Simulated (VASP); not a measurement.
Runs of VASP 6.6.1 on Si2N2O. It takes space group Cmc2_1 (No. 36, orthorhombic). Conventional cell: a = 8.928 Å, b = 5.519 Å, c = 4.867 Å, α = 90.00°, β = 90.00°, γ = 90.00°. Around Si (site symmetry 1) lie 1 O at 1.63 Å and 3 N at 1.73 Å. N (site symmetry 1) has 3 Si at 1.73 Å as nearest neighbours. O (site symmetry m) has 2 Si at 1.63 Å as nearest neighbours. The cell comes from a database or a generator and needn't be the stable form of this composition.

```csv
potentials or basis,k mesh,cutoff (eV),smearing,gap on the mesh (eV),pressure (GPa),largest force (eV/Å)
"VASP PAW PBE potentials, release 64 (Si, N_h, O_h)",4 × 4 × 4,900,gaussian 0.02 eV,(a),-0.2,0.03
"VASP PAW PBE potentials, release 64 (Si, N, O)",6 × 6 × 6,520,gaussian 0.02 eV,4.94,0.1,0.01
"VASP PAW PBE potentials, release 64 (Si, N, O)",4 × 4 × 4,520,gaussian 0.5 eV,4.94,0.1,0.01
"VASP PAW PBE potentials, release 64 (Si, N, O)",4 × 4 × 4,700,gaussian 0.02 eV,4.94,0.0,0.01
```

Alike in all rows: task single point; level PBEsol; no spin polarisation; cell as given.

**Question.** Fill in the values left out.

**Answer.** (a) 4.95.

Caveats: the PAW data sets were made with another functional, which shifts forces and pressure a little; the cutoff is under 1.25 times the usual one of these potentials, so pressure, stress and relaxed cells hold a basis-set (Pulay) error (some runs).

A k mesh can miss the band edges.

Run times: 4 timed runs behind this (PBEsol single point; inputs of 10 atoms) needed 34 s to 1.7 min of wall time each, on one MPI rank of Intel Xeon 6975P-C (Granite Rapids). Launch command: `mpirun -np 1 vasp_std > vasp.out`. The hosts were shared with other jobs, which can slow a run.
